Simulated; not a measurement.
## Several inputs for YSbPb2O6

Cell: a structure deposited in the COD.

Space group C2/c (No. 15); a = 10.1966, b = 5.8383, c = 10.1659 Å, β = 108.68°.

```csv
site,Wyckoff,site symmetry,x,y,z
Y,4e,2,0.5000,0.7520,0.7500
Sb,4d,-1,0.2500,0.2500,0.5000
Pb,8f,1,0.6314,0.2824,0.6269
O9,8f,1,0.6025,0.7096,0.5885
O13,8f,1,0.1469,0.0370,0.3517
O17,8f,1,0.3451,0.0145,0.1156
```

One atom of each set is listed; the run and its k-mesh use a cell of 20 atoms with edges of 5.87, 5.87, 10.17 Å.

Reference run. The numbers come from a DFT calculation (PBE, plane waves and PAW, scalar-relativistic, 420 eV cutoff, Γ-centred 5×5×3 k-points, Fermi–Dirac smearing 0.02 eV).

It gives V_zz (10²¹ V/m²) Pb -12.64 (η 0.21), O13 6.53 (η 0.26), Sb 3.54 (η 0.71), among others. Each of these runs changes the input as listed (caps on SCF iterations aside):

A. scf.occupations.width: 0.02 → not typed; scf.occupations.method: fermi_dirac → tetrahedron
B. scf.algorithm: not typed → direct_min; hamiltonian.xc: pbe → pbesol; basis.ecutwfc: not typed → 400 eV

Q: Which of these changes matter for the gradients?

A: 

```
run    Pb V_zz (η)  O13 V_zz (η)  Sb V_zz (η)  largest change of a gradient tensor, all atoms                                                             note
  A  -12.64 (0.21)   6.53 (0.26)  3.54 (0.71)                                            0.00                                                        converged
  B  -12.46 (0.20)   6.38 (0.26)  3.53 (0.70)                                            0.23  converged; another functional; cutoff below the recommended one
```

Run B moves them most, on Pb (V_zz from -12.64 to -12.46); against its own size the tensor moves most on O17 among sites above 0.3 (by 0.15, V_zz from 5.84 to 5.71).

Run B changes hamiltonian.xc, basis.ecutwfc together, so the table can't tell their shares apart.

On the reference run: At this cell the PBE pressure is 6 GPa, so with PBE the cell would grow if it were relaxed. The largest force is 0.4 eV/Å, so the atoms aren't at the calculated equilibrium and relaxing them would move these values. Spin–orbit coupling is left out, which by the program's warning shifts gradients at and beside heavy atoms such as Pb by some per cent, and by up to a factor of two. With these PAW files V_zz is typically within 2 to 3 % of all-electron values, but misses above 10 % occur on Sb.

Cost: 3 timed runs behind this (inputs of 20 atoms) took 59 s to 6.3 min of wall time each, on one thread of Arm Neoverse V1. Launch command: `dft run input.yaml --threads 1 --pin off --max-ram 3072MiB --backend cpu --events-out ev --progress --plain --runs-dir out`. The hosts were shared, so the times are rough. The program was a development build.
